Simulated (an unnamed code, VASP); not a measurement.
**One calculation of CuI, two programs**

```
I Cu
1.0
     4.33854    0.00000    0.00000
    -2.16927    3.75729    0.00000
     0.00000    0.00000    7.13696
I Cu
2 2
Direct
  0.66667 0.33333 0.88500
  0.33333 0.66667 0.38500
  0.66667 0.33333 0.50000
  0.33333 0.66667 0.00000
```

Change from the starting cell: volume scaled by 1.02.

Alike in both runs: task single point; functional PBE; k mesh 7 × 7 × 4; occupations fermi-dirac, width 0.05 eV; no spin polarisation.

```csv
,VASP,unnamed code
version,VASP 6.6.1,unnamed code
potentials or method,"VASP PAW PBE potentials, release 64 (I, Cu)",unnamed-code PAW
plane-wave cutoff (eV),520,420
valence electrons in the cell,36,72
```

```tsv
	VASP	unnamed code	unnamed code less VASP
gap on the k mesh at the Fermi level (eV)	1.07	1.05	-0.020
least direct gap on the mesh (eV)	1.07	1.05	-0.020
pressure (GPa)	-1.1	-1.1	-0.03
largest component of the traceless stress (GPa)	0.47	0.46	-0.007
rms of the force components (eV/Å)	0.073	0.072	-0.0005
```

Atom by atom the forces differ by 0.000 eV/Å (rms over components). The two sets of potentials don't hold the same shells in valence.

Caveats: spin-orbit coupling is left out, which moves the levels of the heavy elements; odd divisions of the mesh miss points on the zone boundary, where band edges often lie, so the gap on the mesh can be too wide (unnamed code).

Cost of the runs:

|  | VASP | unnamed code |
| --- | --- | --- |
| wall time | not given | 4.8 s |
| run on | 1 core | 2 threads |
| processor | Intel Xeon Platinum 8559C (Emerald Rapids) | Arm Neoverse V2 |
| launch command | `mpirun -np 1 vasp_std > vasp.out` | `dft run input.yaml --threads 2 --pin off --max-ram 5120MiB --backend cpu --events-out ev --progress --plain --runs-dir out` |

Each time is that of a single run on a shared host, so it is rough. A time includes anything else that the run computed. The unnamed code was a development build.
